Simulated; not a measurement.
**NbRu: strain energy, fitted**

NbRu, Pm-3m, a = 3.173 Å. The structure is a COD entry; whether it is the stable form wasn't checked. The program: PBE, PAW, 420 eV, Γ-centred 14×14×14 mesh on 2 atoms, Gaussian smearing 0.10 eV; no spin polarisation. Series: strain along c alone, the other axes held, atoms fixed by symmetry; x is the strain in per cent. y is the free energy over the unstrained cell, V0 = 15.978 Å³/atom.

| x (%) | y (meV/atom) |
| --- | --- |
| -6.0 | 40.71 |
| -4.0 | 15.10 |
| -2.0 | 2.85 |
| 0.0 | 0.00 |
| 2.0 | 2.10 |
| 4.0 | 9.46 |
| 6.0 | ? |

Q: Fit y = c2 x² + c3 x³ to the other rows, turn c2 into a modulus, and predict the missing energy.

A: Least squares on the rows shown. y = 0.78722 x² − 0.055276 x³. In eV per unit strain² c2 is 7.872; this is C33 with relaxed ions (E = ½ C33 V0 ε²): 2 × 7.872 × 160.2 / (15.978) = 158 GPa. With a term in x⁴ added, the coefficient of x² becomes 0.6696, 15 % less, which shows how far this figure hangs on the form. At x = 6.0 the fit asked for gives 16.40 meV/atom. The run gave 23.11 meV/atom, so the fit is 6.71 meV/atom too low, 16 % of the span of the series, against an rms of 0.68 meV/atom on the fitted rows. The row lies outside the fitted range. With a term in x⁴ added, a fit to the same known rows predicts 22.13 meV/atom, so most of the miss is curvature that the known rows already hold.

Cost: 7 of the runs behind this (PBE single point; inputs of 2 atoms) needed 3.5 to 10 s of wall time each (median 7.6 s), on one thread (processor not recorded). The program was a development build.
